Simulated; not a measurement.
Debugging an equation of state with a fit of ZrC, space group P6_3/mmc (unnamed code through its Python package).

The script, `eos_zrc.py`:
```python
# -*- coding: utf-8 -*-
import logging
import sys

import dft
import numpy as np
from pymatgen.analysis.eos import EOS

logging.basicConfig(stream=sys.stdout, format="%(levelname)s %(message)s")
logger = logging.getLogger("dft_job")
logger.setLevel(logging.INFO)

FUNCTIONAL = "r2scan"
MESH = (8, 8, 5)

vectors0 = np.array([
    [3.391476, 0.0, 0.0],
    [-1.695738, 2.937105, 0.0],
    [0.0, 0.0, 5.290053],
])
sites = [
    ("Zr", (1 / 3, 2 / 3, 0.25)),
    ("Zr", (2 / 3, 1 / 3, 0.75)),
    ("C", (0.0, 0.0, 0.0)),
    ("C", (0.0, 0.0, 0.5)),
]


def make_crystal(cell):
    crystal = dft.Crystal(lattice=dft.Lattice.of(cell))
    for symbol, position in sites:
        crystal = crystal.atom(symbol, position)
    return crystal


def main():
    volumes, energies, pressures = [], [], []
    for scale in np.linspace(0.95, 1.07, 5):
        cell = vectors0 * scale ** (1 / 3)
        model = make_crystal(cell).calculation()
        model = model.functional(FUNCTIONAL)
        model = model.basis(39 * dft.Ry)
        model = model.occupations(dft.OccupationsMethod.COLD)
        model = model.kpoints(*MESH)
        model = model.stress()
        report = model.run().report
        volumes.append(abs(np.linalg.det(cell)) / len(sites))
        energies.append(report["energy_ev"] / len(sites))
        pressures.append(np.trace(report["stress_gpa"]) / 3)
        logger.info(f"V = {volumes[-1]:8.4f} A^3/atom  F = {energies[-1]:.5f} eV/atom  P = {pressures[-1]:8.3f} GPa")

    for form in ["pourier_tarantola"]:
        fit = EOS(eos_name=form).fit(volumes, energies)
        logger.info(f"{form:18s} V0 {fit.v0:8.4f} A^3/atom  B0 {fit.b0_GPa:7.1f} GPa  B1 {fit.b1:5.2f}")


if __name__ == "__main__":
    main()
```

`python eos_zrc.py` gives:
```text
Traceback (most recent call last):
  File "eos_zrc.py", line 58, in <module>
    main()
    ~~~~^^
  File "eos_zrc.py", line 48, in main
    energies.append(report["energy_ev"] / len(sites))
                    ~~~~~~^^^^^^^^^^^^^
KeyError: 'energy_ev'
```

Why does it end like this?

The fault: the report has no such key (the free energy stands under free_energy_ev). Mended:

```diff
--- before
+++ after
@@ -47,3 +47,3 @@
         volumes.append(abs(np.linalg.det(cell)) / len(sites))
-        energies.append(report["energy_ev"] / len(sites))
+        energies.append(report["free_energy_ev"] / len(sites))
         pressures.append(np.trace(report["stress_gpa"]) / 3)
```

After the fix:

Output of `python eos_zrc.py`:
```text
INFO V =  12.5150 A^3/atom  F = -2224.13207 eV/atom  P =   10.124 GPa
INFO V =  12.9102 A^3/atom  F = -2224.14717 eV/atom  P =    2.324 GPa
INFO V =  13.3055 A^3/atom  F = -2224.14444 eV/atom  P =   -4.368 GPa
INFO V =  13.7007 A^3/atom  F = -2224.12640 eV/atom  P =  -10.111 GPa
INFO V =  14.0959 A^3/atom  F = -2224.09523 eV/atom  P =  -15.038 GPa
INFO pourier_tarantola  V0  13.0409 A^3/atom  B0   226.5 GPa  B1  4.00
```

Caveats:
- Absolute energies stand on the zero of these potentials, so only differences at equal settings mean something.
- Shape and fractional positions are held along the curve, so the bulk modulus is an upper value where they are free to relax.
- The mesh is modest for a metal, so energies can be off by several to tens of meV an atom and pressures by half a GPa or more; differences at equal mesh fare better.
- Pressure is positive in compression.
- This cell is a computed structure, which may not be the phase found in nature.
- Finished in 29 s on 1 thread of Arm Neoverse V1, on a shared host, peak memory 0.65 GiB.
